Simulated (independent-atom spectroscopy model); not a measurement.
TbTe: microprobe k-ratios

Material: TbTe, density 8.344 g/cm³ (from a cell in the Crystallography Open Database). k-ratios are calculated against notional pure-element standards by Monte Carlo with 8000 tracks; absorption is included, secondary fluorescence is not, and H to Be give no line.

Input settings:

```yaml
task: "epma"
elements: ["Tb", "Te"]
counts: [1, 1]
density: 8.344   # g/cm^3
beam_energy: 15.0   # keV
take_off_angle: 52.5   # deg
```

Beam 15 keV at normal incidence, take-off angle 52.5°.

```csv
line,mass share (%),k-ratio,k / mass fraction,escaping fraction,mean depth (nm)
Tb Lα,55.5,0.530,0.96,0.94,160
Te Lα,44.5,0.423,0.95,0.89,190
```

Run: 0.61 s of CPU time on 1 thread of Intel(R) Xeon(R) Processor @ 2.60GHz (shared host), peak memory 0.87 GiB. The time includes the standards where they had not yet been cached.
